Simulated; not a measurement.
**How much do the gradients of K2SrNiN6O12 depend on the method?**

Cell: an entry of the Crystallography Open Database (COD) whose atoms were relaxed with PBE, the cell held.

Space group Fm-3 (No. 202); a = 10.5063 Å.

| site | Wyckoff | site symmetry | x | y | z |
| --- | --- | --- | --- | --- | --- |
| K | 8c | 23. | 0.2500 | 0.7500 | 0.2500 |
| Sr | 4b | m-3. | 0.5000 | 0.5000 | 0.5000 |
| Ni | 4a | m-3. | 0.0000 | 0.0000 | 0.0000 |
| N | 24e | mm2.. | 0.5000 | 0.8027 | 0.5000 |
| O | 48h | m.. | 0.5000 | 0.7403 | 0.6020 |

One atom of each set is listed; the run and its k-mesh use a cell of 22 atoms with edges of 7.43, 7.43, 7.43 Å.

First run. Method: Kohn–Sham DFT, PBE, plane waves and PAW, scalar-relativistic, collinear spin, 420 eV cutoff, Γ-centred 4×4×4 k-points, Fermi–Dirac smearing 0.02 eV. Start moments as typed (μB): 2 on each Ni, none on the rest.

```tsv
site	V_zz (10²¹ V/m²)	η	m (μB)
Ni	0.00	–	1.39
N	-8.96	0.20	0.04
O	-19.20	0.62	0.01
```

Second run. The same atoms and settings, except that a Hubbard term is added (U = 7.0 eV on Ni d).

Question: Given the first result, estimate the second.

Answer: 

```csv
site,V_zz,η,change of V_zz,m (μB)
Ni,0.00,–,0.00,1.62
N,-9.56,0.22,-0.60,0.03
O,-19.48,0.58,-0.28,0.00
```

The largest change of V_zz is on N, from -8.96 to -9.56. In per cent, |V_zz| changes by +7 on N, +1 on O (all sites that start above 0.5). Other sites without a gradient aren't listed.

All moments are parallel here, as the start or the cell imposes; many such compounds order antiparallel, where fields and spin densities carried over to other atoms largely cancel. The magnetic order is the one that the run reached from its start moments, not necessarily the measured one.
For the second run: The largest force is 0.4 eV/Å, so the atoms aren't at the calculated equilibrium and relaxing them would move these values.

Timing: of two timed runs behind this (inputs of 22 atoms), the shorter took 39 s of wall time and the longer 67 s, on one thread of Intel Xeon 6975P-C (Granite Rapids). Launch command: `dft run input.yaml --threads 1 --pin off --max-ram 3072MiB --backend cpu --events-out ev --progress --plain --runs-dir out`. The hosts were shared with other jobs. The program was a development build.
